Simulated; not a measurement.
The system is YbNi2.

```
Yb Ni
1.0
     0.00000    3.54950    3.54950
     3.54950    0.00000    3.54950
     3.54950    3.54950    0.00000
Yb Ni
2 4
Direct
  0.75000 0.75000 0.75000
  0.50000 0.50000 0.50000
  0.12500 0.62500 0.12500
  0.12500 0.12500 0.62500
  0.62500 0.12500 0.12500
  0.12500 0.12500 0.12500
```

Base run:

- Program: an electronic-structure code
- Functional: LDA
- Potentials or basis: built-in PAW
- Cutoff: 420 eV (not typed: the program's choice for these potentials)
- k mesh: 5 × 5 × 5
- Occupations: fermi-dirac, width 0.05 eV
- Spin: non-collinear spin, ferromagnetic start, spin-orbit coupling
- Starting moments: [[0.577, 0.577, 0.577], [0.577, 0.577, 0.577], [0.577, 0.577, 0.577], [0.577, 0.577, 0.577], [0.577, 0.577, 0.577], [0.577, 0.577, 0.577]] μB

Its results: band gap on the k mesh none (metal or under the smearing width); pressure -10.3 GPa; net moment 0.00 μB per cell.

Q: The run is repeated on the same cell with these changes: functional from LDA to r2SCAN; cutoff from 420 eV (not typed: the program's choice for these potentials) to 500 eV (not typed: the program's choice for these potentials); moments at the start from [0.58, 0.58, 0.58, 0.58, 0.58, 0.58, 0.5 to [1.0, 0.0, 0.0, 1.0, 0.0, 0.0, 1.0, 0.0,. What comes out?

A: Band gap on the k mesh none (metal or under the smearing width); pressure -2.7 GPa; net moment 1.38 μB per cell.

Caveats: without U or exact exchange the f levels are misplaced, which can close gaps and shift moments and volumes; the PAW data sets come from PBE, with cores solved anew for the run's functional, which leaves a small shift of forces and pressure; the starting moments weren't kept (some runs); the thresholds are loose for stress (some runs); the magnetic or orbital state may not be the lowest (some runs).

Wall times with 6 atoms in the input: LDA band structure with spin-orbit coupling, 12 min; r2SCAN band structure with spin-orbit coupling, 21 min. They ran on 2 threads of Intel Xeon at 2.5 GHz (Skylake/Cascade Lake). Launch command: `dft run input.yaml --threads 2 --pin off --max-ram 5632MiB --backend cpu --events-out ev --progress --plain --runs-dir out`. This isn't a like-for-like benchmark. The hosts were shared with other jobs. The program was a development build.
